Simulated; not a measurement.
**AuCN: a sublattice moved along a line**

The calculation used an electronic-structure code, DFT LDA, scalar-relativistic, plane waves, PAW. Settings: plane waves to 420 eV, k-mesh 9×9×6 (Γ-centred), Gaussian smearing 0.05 eV. Spin–orbit coupling is left out, which can shift energies with elements as heavy as these. No spin polarisation. Energies are free energies at this smearing, counted from the undisturbed cell; pressure is positive in compression.

Reference structure (as given, not relaxed at this level; it stands at -6.4 GPa, and it needn't be the usual structure):

```xyz
3
Lattice="3.6616 0.0000 0.0000 -1.8308 3.1710 0.0000 0.0000 0.0000 5.1135" Properties=species:S:1:pos:R:3 pbc="T T T"
C     0.0000    0.0000    2.0417
Au    0.0000    0.0000    0.0979
N     0.0000    0.0000    3.2091
```

Every N atom is moved by x along the Cartesian unit vector (0.000, 0.000, -1.000); the cell and all other atoms stay fixed.

| x (Å) | ΔE (meV/cell) |
| --- | --- |
| -0.5000 | 8481.8 |
| -0.2500 | 2563.1 |
| 0.0000 | 0.0 |
| 0.1250 | 1136.0 |
| 0.3750 | 18821.0 |

Predict the force along x on the moved atoms (eV/Å) at each point.

```tsv
x (Å)	force along x on the moved atoms (eV/Å)
-0.5000	32.12
-0.2500	17.50
0.0000	0.19
0.1250	-20.78
0.3750	-150.49
```

Cost: 5 of the runs behind this (LDA single point; inputs of 3 atoms) took 4 to 4.7 s of wall time each (median 4.3 s), on one thread (processor not recorded). The program was a development build.
